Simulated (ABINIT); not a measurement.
Runs of ABINIT 10.8.3 (patched build) on LaBi. It takes space group Fm-3m (No. 225, cubic). The conventional cell has a = 6.565 Å, b = 6.565 Å, c = 6.565 Å, α = 90.00°, β = 90.00°, γ = 90.00°. Around Bi (site symmetry m-3m) lie 6 La at 3.28 Å. La (site symmetry m-3m) has 6 Bi at 3.28 Å as nearest neighbours. 

| task | level | potentials or basis | k mesh | cutoff (eV) | fine-grid cutoff | mesh quality | gap on the mesh (eV) | pressure (GPa) |
| --- | --- | --- | --- | --- | --- | --- | --- | --- |
| single point | PBEsol | JTH PAW PBE v2.0 | 6 × 6 × 6 | 680 | 1278.94 eV | not flagged | none | -0.3 |
| band structure | revPBE | JTH PAW PBE v2.0 | 7 × 7 × 7 | 680 | 1278.94 eV | not flagged | none | (a) |
| single point | PBEsol | JTH PAW PBE v2.0 | 4 × 4 × 4 | 680 | 1278.94 eV | coarse | none | -0.2 |
| band structure | SOGGA | JTH PAW PBE v2.0 | 7 × 7 × 7 | 680 | 1278.94 eV | not flagged | none | (b) |
| single point | LDA | JTH PAW LDA v2.0 | 9 × 9 × 9 | 680 | 1278.94 eV | not flagged | none | - |
| single point | LDA | JTH PAW LDA v2.0 | 6 × 6 × 6 | 680 | 1278.94 eV | not flagged | none | - |
| band structure | PBE | JTH PAW PBE v2.0 | 7 × 7 × 7 | 680 | 1278.94 eV | not flagged | none | 2.1 |

Alike in all rows: no spin polarisation; cell as given; smearing fermi-dirac 0.05 eV.

Question: Estimate the missing entries.

Answer: (a) 3.2; (b) -1.0.

Caveats: some runs use coarse meshes; spin-orbit coupling is left out, which moves the levels of the heavy elements; the PAW data sets were made with another functional, which shifts forces and pressure a little (some runs).

A k mesh can miss the band edges, and the runs leave out spin-orbit coupling on Bi, La.

A gap of «none» marks a metal or a gap under the smearing width.

Wall time of the runs with 2 atoms in the input: PBEsol single point (2 runs), 30 to 46 s each; LDA single point (2 runs), 39 s to 1.7 min each; revPBE band structure, 4 min; PBE band structure, 4.9 min; SOGGA band structure, 7.3 min. They ran on one thread of Arm Neoverse V1 or Arm Neoverse V2. Launch command: `abinit run.abi > log 2>&1`. This isn't a like-for-like benchmark. The hosts were shared, so the times are rough.
